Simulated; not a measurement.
# NiSe: moment against volume

At what volume does NiSe lose its moments? Methods of the runs shown: LAPW and crystal datasets. Companion runs by PAW are cited. Its runs: free moments (LAPW); volume scaled by 0.88 (LAPW and crystal datasets); volume scaled by 0.88, no spin polarisation (LAPW); volume scaled by 1.06 (LAPW); volume scaled by 1.06, no spin polarisation (LAPW); volume scaled by 1.2 (LAPW); volume scaled by 1.2, no spin polarisation (LAPW).

Computed with an electronic-structure code (DFT LDA, with the methods named in each step, unless a step's input says otherwise).

## (1) The structure to begin with

It takes space group P6_3/mmc (No. 194, hexagonal). Conventional cell: a = 3.661 Å, b = 3.661 Å, c = 5.356 Å, α = 90.00°, β = 90.00°, γ = 120.00°. Ni (site symmetry -3m) is surrounded by 6 Se at 2.50 Å and 2 Ni at 2.68 Å. Se (site symmetry -6m2) has 6 Ni at 2.50 Å as nearest neighbours.

As a file:

```xyz
4
Lattice="3.6613 0.0000 0.0000 -1.8307 3.1708 0.0000 0.0000 0.0000 5.3562" Properties=species:S:1:pos:R:3 pbc="T T T"
Ni    0.0000    0.0000    0.0000
Ni    0.0000    0.0000    2.6781
Se    0.0000    2.1139    1.3391
Se    1.8307    1.0569    4.0171
```

Atoms are numbered in the order of the input: Ni1, Ni2, Se3, Se4.

## (2) Free moments, LAPW

Contents of input.yaml:

```yaml
crystal:
  lattice:
    - [3.6613, 0.0, 0.0]
    - [-1.83065, 3.1707788109, 0.0]
    - [0.0, 0.0, 5.3562]
  atoms:
    - { symbol: Ni, position: [0.0, 0.0, 0.0], spin: 1.5 }
    - { symbol: Ni, position: [0.0, 0.0, 0.5], spin: 1.5 }
    - { symbol: Se, position: [0.3333333333, 0.6666666667, 0.25] }
    - { symbol: Se, position: [0.6666666667, 0.3333333333, 0.75] }
magnetization:
  spin_polarized: true
kpoints:
  mp_grid: { grid: [9, 9, 6] }
scf:
  occupations: { method: fermi_dirac, width: 0.05 }
hamiltonian:
  xc: lda
  pseudopotentials: { kind: all_electron, lapw: { basis_error: 0.001 } }
output:
  forces: true
  stress: true
  eigenvalues: false
  populations: true
```

Run with:

```bash
$ dft run input.yaml --threads 2 --pin off --max-ram 6144MiB --backend cpu --events-out ev --progress --plain --runs-dir out
```

Standard output, shortened:

```text
settings of this run that can trade accuracy for cost: output.eigenvalues: false. Do not mix this run's numbers with those of runs without the same settings; the input reference describes each key
Ni: projections on atomic orbitals take those of the free atom 1s2 2s2 2p6 3s2 3p6 3d8 4s2, of charge +0.00 (hamiltonian.pseudopotentials.projection_atoms)
Se: projections on atomic orbitals take those of the free atom 1s2 2s2 2p6 3s2 3p6 3d10 4s2 4p4, of charge +0.00 (hamiltonian.pseudopotentials.projection_atoms)
LAPW: plane waves up to 8.801 Å⁻¹, error target 1.0e-3 eV per atom; small_component_spin mean_spin; Ni in spheres of 1.272 Å, 18 of its electrons in bands, Dirac shells []; Se in spheres of 1.231 Å, 24 of its electrons in bands, Dirac shells []
[...]
Pseudopotentials: kind: all_electron
Pseudopotential: Ni, LAPW, valence charge 18, Koelling and Harmon's equation, gaussian nucleus
Pseudopotential: Se, LAPW, valence charge 24, Koelling and Harmon's equation, gaussian nucleus
Functional definition: SPW92
[...]
Crystal: 4 atoms, lattice volume = 62.181 Å³
Basis set: ecut = 295.1116311190984 eV, 723 PW (Γ), exchange–correlation at level 2
Bands: 53, of which v1, the nominal top of the filled ones, is band 42 counted from 1 (41 counted from 0)
Symmetry: 24 space group operations
Space group: P63/mmc (ITA 194), of the structure as read, at distance tolerance 4.0e-5 Å
Magnetic group: BNS 194.263 (UNI 1493), of the structure as read, at distance tolerance 4.0e-5 Å
k-points: 48 of 486
[...]
Starting moments: Σ|m| = 3 μB on 2 of 4 sites
[...]
WARN: the starting moments were not kept: the SCF closed with an absolute magnetisation of 3.6e-6 μB, where they sum to 3 μB in size (2 sites). That is at most 0.1 of that sum. Measured as dr2_m measures the in/out step, that magnetisation stands 9.1e-13 eV from none, at or under the [...]
SCF converged after 13 iterations
Magnetization: 0.0000 μB (42.0000 up, 42.0000 down)
Absolute magnetization: 0.0000 μB (∫|ρ↑−ρ↓|)
Spin contamination: 0.0000 ħ² per cell (⟨S²⟩ above its minimum at these occupations)
Per-site moments (μB) at R_I (Å): [(1.227725645591704e-6, 1.2716730827414884), (1.227725645591704e-6, 1.2716730827414884), (4.6976446554936047e-7, 1.2306113294031673), (4.6976446554936047e-7, 1.2306113294031673)]
Free energy (F): -214714.197893 eV
[...]
E sigma→0 (E₀):  -214714.185412 eV
Entropy (-TS):   -0.024961 eV (-6.240 meV/atom)
Fermi energy:    14.164160 eV
[...]
--- Forces (eV/Å), atoms counted from 1 ---
  atom   1  Ni    -0.00000000     0.00000000    -0.00000000
  atom   2  Ni    -0.00000000    -0.00000000     0.00000000
  atom   3  Se    -0.00000000    -0.00000000     0.00000000
  atom   4  Se     0.00000000     0.00000000     0.00000000
[...]
--- Stress (GPa, compression-positive) ---
       -8.702997       0.000000      -0.000000
       -0.000000      -8.702997      -0.000000
       -0.000000      -0.000000     -12.761660
  P = ⅓ Tr σ = -10.0559 GPa (-100.559 kbar)
--- Löwdin populations: 4 sites ---
  site symbol       q [e]    m [muB]
     0     Ni     27.4585     0.0000
     1     Ni     27.4585     0.0000
     2     Se     34.3296     0.0000
     3     Se     34.3296     0.0000
  spilling = 0.003418 (of n_electrons = 124.000000)
settings of this run that can trade accuracy for cost: output.eigenvalues: false. Do not mix this run's numbers with those of runs without the same settings; the input reference describes each key
```

Wall time 19 s (2 threads of AMD EPYC 9R45 (Zen 5), shared host); peak memory 0.94 GiB.

Read from it: total moment 0.00 μB; site moments Ni1 0.00, Ni2 0.00, Se3 0.00, Se4 0.00 μB; pressure -10.06 GPa.

## (3) Volume scaled by 0.88, LAPW

Edit input.yaml of step 2 so:

```diff
@@ -2,5 +2,5 @@
   lattice:
-    - [3.6613, 0.0, 0.0]
-    - [-1.83065, 3.1707788109, 0.0]
-    - [0.0, 0.0, 5.3562]
+    - [3.5085651045, 0.0, 0.0]
+    - [-1.7542825523, 3.0385065114, 0.0]
+    - [0.0, 0.0, 5.1327606077]
   atoms:
```

Run with:

```bash
$ dft run input.yaml --threads 2 --pin off --max-ram 6144MiB --backend cpu --events-out ev --progress --plain --runs-dir out
```

Standard output, shortened:

```text
settings of this run that can trade accuracy for cost: output.eigenvalues: false. Do not mix this run's numbers with those of runs without the same settings; the input reference describes each key
Ni: projections on atomic orbitals take those of the free atom 1s2 2s2 2p6 3s2 3p6 3d8 4s2, of charge +0.00 (hamiltonian.pseudopotentials.projection_atoms)
Se: projections on atomic orbitals take those of the free atom 1s2 2s2 2p6 3s2 3p6 3d10 4s2 4p4, of charge +0.00 (hamiltonian.pseudopotentials.projection_atoms)
LAPW: plane waves up to 9.287 Å⁻¹, error target 1.0e-3 eV per atom; small_component_spin mean_spin; Ni in spheres of 1.215 Å, 18 of its electrons in bands, Dirac shells []; Se in spheres of 1.183 Å, 24 of its electrons in bands, Dirac shells []
[...]
Pseudopotentials: kind: all_electron
Pseudopotential: Ni, LAPW, valence charge 18, Koelling and Harmon's equation, gaussian nucleus
Pseudopotential: Se, LAPW, valence charge 24, Koelling and Harmon's equation, gaussian nucleus
Functional definition: SPW92
[...]
WARN: the starting moments were not kept: the SCF closed with an absolute magnetisation of 6.3e-7 μB, where they sum to 3 μB in size (2 sites). That is at most 0.1 of that sum. Measured as dr2_m measures the in/out step, that magnetisation stands 2.3e-14 eV from none, at or under the [...]
Free energy (F): -214714.305984 eV
[...]
E sigma→0 (E₀):  -214714.295477 eV
Entropy (-TS):   -0.021014 eV (-5.254 meV/atom)
Fermi energy:    16.986094 eV
[...]
--- Forces (eV/Å), atoms counted from 1 ---
  atom   1  Ni    -0.00000000     0.00000000     0.00000000
  atom   2  Ni    -0.00000000     0.00000000     0.00000000
  atom   3  Se    -0.00000000     0.00000000     0.00000000
  atom   4  Se     0.00000000    -0.00000000     0.00000000
[...]
--- Stress (GPa, compression-positive) ---
        9.627778       0.000000       0.000000
        0.000000       9.627778       0.000000
        0.000000       0.000000       3.583345
  P = ⅓ Tr σ = 7.6130 GPa (76.130 kbar)
--- Löwdin populations: 4 sites ---
  site symbol       q [e]    m [muB]
     0     Ni     27.4701     0.0000
     1     Ni     27.4701     0.0000
     2     Se     34.2949     0.0000
     3     Se     34.2949     0.0000
  spilling = 0.003790 (of n_electrons = 124.000000)
settings of this run that can trade accuracy for cost: output.eigenvalues: false. Do not mix this run's numbers with those of runs without the same settings; the input reference describes each key
```

Wall time 20 s (2 threads of AMD EPYC 9R45 (Zen 5), shared host); peak memory 0.96 GiB.

Result: total moment 0.00 μB; site moments Ni1 0.00, Ni2 0.00, Se3 0.00, Se4 0.00 μB; pressure 7.61 GPa.

## (4) Volume scaled by 0.88, crystal datasets

Edit input.yaml of step 3 so:

```diff
@@ -18,3 +18,3 @@
   xc: lda
-  pseudopotentials: { kind: all_electron, lapw: { basis_error: 0.001 } }
+  pseudopotentials: { kind: all_electron, datasets: crystal }
 output:
@@ -23,2 +23 @@
   eigenvalues: false
-  populations: true
```

Run with:

```bash
$ dft run input.yaml --threads 2 --pin off --max-ram 6144MiB --backend cpu --events-out ev --progress --plain --runs-dir out
```

Standard output, shortened:

```text
settings of this run that can trade accuracy for cost: output.eigenvalues: false. Do not mix this run's numbers with those of runs without the same settings; the input reference describes each key
[...]
Pseudopotentials: kind: all_electron
Pseudopotential: Ni, paw, valence charge 18, recommended cutoff 400 eV (normal), Koelling and Harmon's equation, gaussian nucleus
Pseudopotential: Se, paw, valence charge 16, recommended cutoff 400 eV (normal), Koelling and Harmon's equation, gaussian nucleus
Functional definition: SPW92
[...]
a search for the magnetic state begins, with frozen cores and fixed partial waves. It gives no result and prints no iterations
the search for the magnetic state of this step took 12 SCF iterations with frozen cores. It stayed in its first state, in which the spheres begin
Crystal: 4 atoms, lattice volume = 54.719 Å³
Basis set: ecut = 400 eV, 977 PW (Γ)
Bands: 43, of which v1, the nominal top of the filled ones, is band 34 counted from 1 (33 counted from 0)
[...]
WARN: the starting moments were not kept: the SCF closed with an absolute magnetisation of 1.7e-9 μB, where they sum to 3 μB in size (2 sites). That is at most 0.1 of that sum. Measured as dr2_m measures the in/out step, that magnetisation stands 1.5e-18 eV from none, at or under the [...]
Past the cutoffs: a stress includes -0.0002 GPa for waves and charges beyond them, in addition to the slope of what the spheres take
In the spheres:  the bands' charges fall short by 4.1e-7 e at most (sound up to 1e-3)
Fermi energy:    16.986169 eV
[...]
  The terms above E_closure are by the made datasets' own strengths, without shells solved beside the bands.
--- Forces (eV/Å), atoms counted from 1 ---
  atom   1  Ni     0.00000000     0.00000000    -0.00000000
  atom   2  Ni     0.00000000     0.00000000     0.00000000
  atom   3  Se     0.00000000    -0.00000000     0.00000000
  atom   4  Se    -0.00000000     0.00000000     0.00000000
[...]
--- Stress (GPa, compression-positive) ---
        9.627241       0.000000       0.000000
        0.000000       9.627241       0.000000
        0.000000       0.000000       3.581279
  P = ⅓ Tr σ = 7.6119 GPa (76.119 kbar)
settings of this run that can trade accuracy for cost: output.eigenvalues: false. Do not mix this run's numbers with those of runs without the same settings; the input reference describes each key
```

It took 12 s on 2 threads of AMD EPYC 9R45 (Zen 5), shared host; peak memory 1.1 GiB.

In short: total moment 0.00 μB; site moments Ni1 0.00, Ni2 0.00, Se3 0.00, Se4 0.00 μB; pressure 7.61 GPa.

## (5) Volume scaled by 0.88, no spin polarisation, LAPW

Contents of input.yaml:

```yaml
crystal:
  lattice:
    - [3.5085651045, 0.0, 0.0]
    - [-1.7542825523, 3.0385065114, 0.0]
    - [0.0, 0.0, 5.1327606077]
  atoms:
    - { symbol: Ni, position: [0.0, 0.0, 0.0] }
    - { symbol: Ni, position: [0.0, 0.0, 0.5] }
    - { symbol: Se, position: [0.3333333333, 0.6666666667, 0.25] }
    - { symbol: Se, position: [0.6666666667, 0.3333333333, 0.75] }
kpoints:
  mp_grid: { grid: [9, 9, 6] }
scf:
  occupations: { method: fermi_dirac, width: 0.05 }
hamiltonian:
  xc: lda
  pseudopotentials: { kind: all_electron, lapw: { basis_error: 0.001 } }
output:
  forces: true
  stress: true
  eigenvalues: false
```

Run with:

```bash
$ dft run input.yaml --threads 2 --pin off --max-ram 6144MiB --backend cpu --events-out ev --progress --plain --runs-dir out
```

Standard output, shortened:

```text
settings of this run that can trade accuracy for cost: output.eigenvalues: false. Do not mix this run's numbers with those of runs without the same settings; the input reference describes each key
LAPW: plane waves up to 9.287 Å⁻¹, error target 1.0e-3 eV per atom; small_component_spin mean_spin; Ni in spheres of 1.215 Å, 18 of its electrons in bands, Dirac shells []; Se in spheres of 1.183 Å, 24 of its electrons in bands, Dirac shells []
[...]
Pseudopotentials: kind: all_electron
Pseudopotential: Ni, LAPW, valence charge 18, Koelling and Harmon's equation, gaussian nucleus
Pseudopotential: Se, LAPW, valence charge 24, Koelling and Harmon's equation, gaussian nucleus
Functional definition: SPW92
[...]
Crystal: 4 atoms, lattice volume = 54.719 Å³
Basis set: ecut = 328.63305083951656 eV, 735 PW (Γ), exchange–correlation at level 2
[...]
SCF iter  11: F=-214714.305984 eV  HF=-214714.305984 eV  |F-HF|=1.16e-8  |Δ(HF+E_count)|=   6.79e-8  Δρ=6.29e-6  dr2=2.57e-8  ethr=4.59e-10  ⟨swp⟩=2.0  Hψ=7108  notcnv=0
[...]
SCF converged after 11 iterations
Free energy (F): -214714.305984 eV
[...]
E sigma→0 (E₀):  -214714.295477 eV
Entropy (-TS):   -0.021014 eV (-5.254 meV/atom)
Fermi energy:    16.986080 eV
[...]
--- Forces (eV/Å), atoms counted from 1 ---
  atom   1  Ni     0.00000000    -0.00000000    -0.00000000
  atom   2  Ni     0.00000000    -0.00000000     0.00000000
  atom   3  Se    -0.00000000     0.00000000     0.00000000
  atom   4  Se     0.00000000    -0.00000000     0.00000000
[...]
--- Stress (GPa, compression-positive) ---
        9.627610      -0.000000       0.000000
        0.000000       9.627610       0.000000
        0.000000       0.000000       3.583436
  P = ⅓ Tr σ = 7.6129 GPa (76.129 kbar)
settings of this run that can trade accuracy for cost: output.eigenvalues: false. Do not mix this run's numbers with those of runs without the same settings; the input reference describes each key
```

Wall time 7.8 s (2 threads of AMD EPYC 9R45 (Zen 5), shared host); peak memory 0.65 GiB.

In short: pressure 7.61 GPa.

## (6) Volume scaled by 1.06, LAPW

Contents of input.yaml:

```yaml
crystal:
  lattice:
    - [3.7331084267, 0.0, 0.0]
    - [-1.8665542134, 3.2329667327, 0.0]
    - [0.0, 0.0, 5.4612501995]
  atoms:
    - { symbol: Ni, position: [0.0, 0.0, 0.0], spin: 1.5 }
    - { symbol: Ni, position: [0.0, 0.0, 0.5], spin: 1.5 }
    - { symbol: Se, position: [0.3333333333, 0.6666666667, 0.25] }
    - { symbol: Se, position: [0.6666666667, 0.3333333333, 0.75] }
magnetization:
  spin_polarized: true
kpoints:
  mp_grid: { grid: [9, 9, 6] }
scf:
  occupations: { method: fermi_dirac, width: 0.05 }
hamiltonian:
  xc: lda
  pseudopotentials: { kind: all_electron, lapw: { basis_error: 0.001 } }
output:
  forces: true
  stress: true
  eigenvalues: false
  populations: true
```

Run with:

```bash
$ dft run input.yaml --threads 2 --pin off --max-ram 6144MiB --backend cpu --events-out ev --progress --plain --runs-dir out
```

Standard output, shortened:

```text
settings of this run that can trade accuracy for cost: output.eigenvalues: false. Do not mix this run's numbers with those of runs without the same settings; the input reference describes each key
Ni: projections on atomic orbitals take those of the free atom 1s2 2s2 2p6 3s2 3p6 3d8 4s2, of charge +0.00 (hamiltonian.pseudopotentials.projection_atoms)
Se: projections on atomic orbitals take those of the free atom 1s2 2s2 2p6 3s2 3p6 3d10 4s2 4p4, of charge +0.00 (hamiltonian.pseudopotentials.projection_atoms)
LAPW: plane waves up to 8.586 Å⁻¹, error target 1.0e-3 eV per atom; small_component_spin mean_spin; Ni in spheres of 1.299 Å, 18 of its electrons in bands, Dirac shells []; Se in spheres of 1.253 Å, 24 of its electrons in bands, Dirac shells []
[...]
Pseudopotentials: kind: all_electron
Pseudopotential: Ni, LAPW, valence charge 18, Koelling and Harmon's equation, gaussian nucleus
Pseudopotential: Se, LAPW, valence charge 24, Koelling and Harmon's equation, gaussian nucleus
Functional definition: SPW92
[...]
WARN: the starting moments were not kept: the SCF closed with an absolute magnetisation of 5.3e-6 μB, where they sum to 3 μB in size (2 sites). That is at most 0.1 of that sum. Measured as dr2_m measures the in/out step, that magnetisation stands 1.8e-12 eV from none, at or under the [...]
Free energy (F): -214713.902776 eV
[...]
E sigma→0 (E₀):  -214713.889506 eV
Entropy (-TS):   -0.026539 eV (-6.635 meV/atom)
Fermi energy:    12.990283 eV
[...]
--- Forces (eV/Å), atoms counted from 1 ---
  atom   1  Ni    -0.00000000     0.00000000    -0.00000000
  atom   2  Ni     0.00000000     0.00000000     0.00000000
  atom   3  Se     0.00000000     0.00000000     0.00000000
  atom   4  Se    -0.00000000    -0.00000000     0.00000000
[...]
--- Stress (GPa, compression-positive) ---
      -13.864545      -0.000000       0.000000
       -0.000000     -13.864545      -0.000000
        0.000000      -0.000000     -17.208051
  P = ⅓ Tr σ = -14.9790 GPa (-149.790 kbar)
--- Löwdin populations: 4 sites ---
  site symbol       q [e]    m [muB]
     0     Ni     27.4538     0.0000
     1     Ni     27.4538     0.0000
     2     Se     34.3441     0.0000
     3     Se     34.3441     0.0000
  spilling = 0.003259 (of n_electrons = 124.000000)
settings of this run that can trade accuracy for cost: output.eigenvalues: false. Do not mix this run's numbers with those of runs without the same settings; the input reference describes each key
```

Run time: 18 s. Hardware: 2 threads of AMD EPYC 9R45 (Zen 5), shared host; peak memory 0.87 GiB.

In short: total moment 0.00 μB; site moments Ni1 0.00, Ni2 0.00, Se3 0.00, Se4 0.00 μB; pressure -14.98 GPa.

## (7) Volume scaled by 1.06, no spin polarisation, LAPW

Edit input.yaml of step 6 so:

```diff
@@ -6,8 +6,6 @@
   atoms:
-    - { symbol: Ni, position: [0.0, 0.0, 0.0], spin: 1.5 }
-    - { symbol: Ni, position: [0.0, 0.0, 0.5], spin: 1.5 }
+    - { symbol: Ni, position: [0.0, 0.0, 0.0] }
+    - { symbol: Ni, position: [0.0, 0.0, 0.5] }
     - { symbol: Se, position: [0.3333333333, 0.6666666667, 0.25] }
     - { symbol: Se, position: [0.6666666667, 0.3333333333, 0.75] }
-magnetization:
-  spin_polarized: true
 kpoints:
@@ -23,2 +21 @@
   eigenvalues: false
-  populations: true
```

Run with:

```bash
$ dft run input.yaml --threads 2 --pin off --max-ram 6144MiB --backend cpu --events-out ev --progress --plain --runs-dir out
```

Standard output, shortened:

```text
settings of this run that can trade accuracy for cost: output.eigenvalues: false. Do not mix this run's numbers with those of runs without the same settings; the input reference describes each key
LAPW: plane waves up to 8.586 Å⁻¹, error target 1.0e-3 eV per atom; small_component_spin mean_spin; Ni in spheres of 1.299 Å, 18 of its electrons in bands, Dirac shells []; Se in spheres of 1.253 Å, 24 of its electrons in bands, Dirac shells []
[...]
Pseudopotentials: kind: all_electron
Pseudopotential: Ni, LAPW, valence charge 18, Koelling and Harmon's equation, gaussian nucleus
Pseudopotential: Se, LAPW, valence charge 24, Koelling and Harmon's equation, gaussian nucleus
Functional definition: SPW92
[...]
Crystal: 4 atoms, lattice volume = 65.912 Å³
Basis set: ecut = 280.8376324985782 eV, 699 PW (Γ), exchange–correlation at level 2
[...]
SCF iter   8: F=-214713.902776 eV  HF=-214713.902776 eV  |F-HF|=5.24e-10  |Δ(HF+E_count)|=   1.84e-8  Δρ=5.28e-6  dr2=1.46e-8  ethr=2.00e-10  ⟨swp⟩=2.0  Hψ=7132  notcnv=0
[...]
SCF converged after 8 iterations
Free energy (F): -214713.902776 eV
[...]
E sigma→0 (E₀):  -214713.889506 eV
Entropy (-TS):   -0.026539 eV (-6.635 meV/atom)
Fermi energy:    12.990260 eV
[...]
--- Forces (eV/Å), atoms counted from 1 ---
  atom   1  Ni     0.00000000    -0.00000000    -0.00000000
  atom   2  Ni     0.00000000    -0.00000000     0.00000000
  atom   3  Se     0.00000000     0.00000000     0.00000000
  atom   4  Se     0.00000000    -0.00000000     0.00000000
[...]
--- Stress (GPa, compression-positive) ---
      -13.864633      -0.000000       0.000000
       -0.000000     -13.864633      -0.000000
        0.000000      -0.000000     -17.208111
  P = ⅓ Tr σ = -14.9791 GPa (-149.791 kbar)
settings of this run that can trade accuracy for cost: output.eigenvalues: false. Do not mix this run's numbers with those of runs without the same settings; the input reference describes each key
```

Run time: 5.9 s. Hardware: 2 threads of AMD EPYC 9R45 (Zen 5), shared host; peak memory 0.6 GiB.

Read from it: pressure -14.98 GPa.

(Continued in part 2 of 2.)
